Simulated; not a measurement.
Input and command of a calculation (plane waves; scalar-relativistic PAW potentials unless the input names others):

```yaml
crystal:
  lattice:
    - [3.9871550633, 0.0, 0.0]
    - [0.0, 3.9871550633, 0.0]
    - [0.0, 0.0, 3.9871550633]
  atoms:
    - { symbol: Li, position: [0.5, 0.0, 0.0] }
    - { symbol: Li, position: [0.0, 0.5, 0.0] }
    - { symbol: Li, position: [0.0, 0.0, 0.5] }
    - { symbol: Br, position: [0.5, 0.5, 0.5] }
    - { symbol: O, position: [0.0, 0.0, 0.0] }
basis:
  ecutwfc: 420
kpoints:
  mp_grid: { grid: [6, 6, 6] }
hamiltonian:
  xc: pbe
scf:
  occupations: { method: gaussian, width: 0.02 }
  conv_thr: 60
  max_iter: 50
output:
  forces: true
  eigenvalues: true
  stress: true
```

```bash
dft run input.yaml --threads 1 --pin off --max-ram 2560MiB --backend cpu --events-out ev --progress --plain --runs-dir out
```

Task: Will this input run?

Result: The program refuses it, because of a keyword of another program (scf.conv_thr: not typed → 60). Without that key it is accepted.

Abridged log:
```
Error: YAML parse error: error: line 20 column 3: unknown field `conv_thr`, expected one of max_iter, algorithm, n_extra_bands, self_checks, convergence, lower_state_search, omitted_lower_state_checks, lower_solution_reach, mixing, occupations, eigensolver, initial_density, exx
  --> <input>:20:3
   |
18 | scf:
19 |   occupations: { method: gaussian, width: 0.02 }
20 |   conv_thr: 60
   |   ^ unknown field `conv_thr`, expected one of max_iter, algorithm, n_extra_bands, self_checks, convergence, lower_state_search, omitted_lower_state_checks, lower_solution_reach, mixing, occupations, eigensolver, initial_density, exx
21 |   max_iter: 50
22 | output:
   |
```